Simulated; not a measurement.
VPbO3:

```
Pb V O
1.0
     3.93257    0.00000    0.00000
     0.00000    3.93257    0.00000
     0.00000    0.00000    3.93257
Pb V O
1 1 3
Direct
  0.00000 0.00000 0.00000
  0.50000 0.50000 0.50000
  0.50000 0.00000 0.50000
  0.50000 0.50000 0.00000
  0.00000 0.50000 0.50000
```

The cell comes from a database or a generator and needn't be the stable form of this composition.

```yaml
Program: an electronic-structure code
Task: single point
Functional: PBE
Potentials_or_basis: built-in PAW
Cutoff: "420 eV (not typed: the program's choice for these potentials)"
k_mesh: 7 × 7 × 7
Occupations: fermi-dirac, width 0.05 eV
Spin: collinear spin, ferromagnetic start
Starting_moments: "[0.0, 2.0, 0.0, 0.0, 0.0] μB"
```

On this cell: pressure -3.9 GPa; largest force zero by symmetry; net moment 0.88 μB per cell; site moments Pb -0.00; V +0.72; O -0.02 μB; band gap on the k mesh none (metal or under the smearing width).

The same run follows on a disturbed copy (atoms moved at random, drawn with an rms of 0.05 Å):

```xyz
5
Lattice="3.9326 0.0000 0.0000 0.0000 3.9326 0.0000 0.0000 0.0000 3.9326" Properties=species:S:1:pos:R:3 pbc="T T T"
Pb    0.0195    0.0151    0.0234
V     1.9126    1.9656    2.0171
O     1.9395    0.0082    1.9937
O     1.9661    1.9791   -0.0228
O     0.0125    1.9469    1.9991
```

What changes?

The energy (extrapolated to zero smearing) moves by +4.3 meV/atom; pressure -3.0 GPa; largest force 0.379 eV/Å; net moment 0.89 μB per cell; site moments Pb -0.00; V +0.70; O -0.02 μB; band gap on the k mesh none (metal or under the smearing width).

Forces on the atoms (eV/Å):
```
Pb  -0.122 -0.011  0.036
V    0.266  0.019 -0.081
O    0.059 -0.077 -0.149
O   -0.062 -0.042  0.371
O   -0.141  0.111 -0.176
```

Stress tensor (GPa, compression positive):
```
-2.95 -0.04 -0.01
-0.04 -3.22  0.00
-0.01  0.00 -2.80
```

Caveats: semilocal functionals often make such compounds metallic where correlation or magnetic order opens a gap, which also shifts bond lengths.

Timing: of two timed runs behind this (PBE single point; inputs of 5 atoms), the shorter needed 6.4 s of wall time and the longer 1.9 min, on 2 threads of Arm Neoverse N1. Launch command: `dft run input.yaml --threads 2 --pin off --max-ram 5120MiB --backend cpu --events-out ev --progress --plain --runs-dir out`. The hosts were shared, and the program was a development build.
